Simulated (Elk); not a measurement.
The system is GaN.

```xyz
2
Lattice="0.0000 2.2535 2.2535 2.2535 0.0000 2.2535 2.2535 2.2535 0.0000" Properties=species:S:1:pos:R:3 pbc="T T T"
Ga    0.0000    0.0000    0.0000
N     1.1268    1.1268    1.1268
```

The cell is a database's computed one.

Base run:

- Program: Elk 11.2.3 (patched build)
- Functional: PBE
- Potentials or basis: APW+lo
- rgkmax: 8
- k mesh: 10 × 10 × 10
- Occupations: fermi-dirac, width 0.05 eV
- Spin: no spin polarisation

Its results: band gap on the k mesh 1.73 eV, direct.

Question: The run is repeated on the same cell with these changes: functional from PBE to PBEsol. What comes out?

Answer: Band gap on the k mesh 1.67 eV, direct.

Caveats: some core charge leaks from the spheres.

Wall times with 2 atoms in the input: PBEsol band structure, 70 s; PBE band structure, 74 s. They ran on 2 threads of Arm Neoverse N1. This isn't a like-for-like benchmark. The hosts were shared with other jobs.
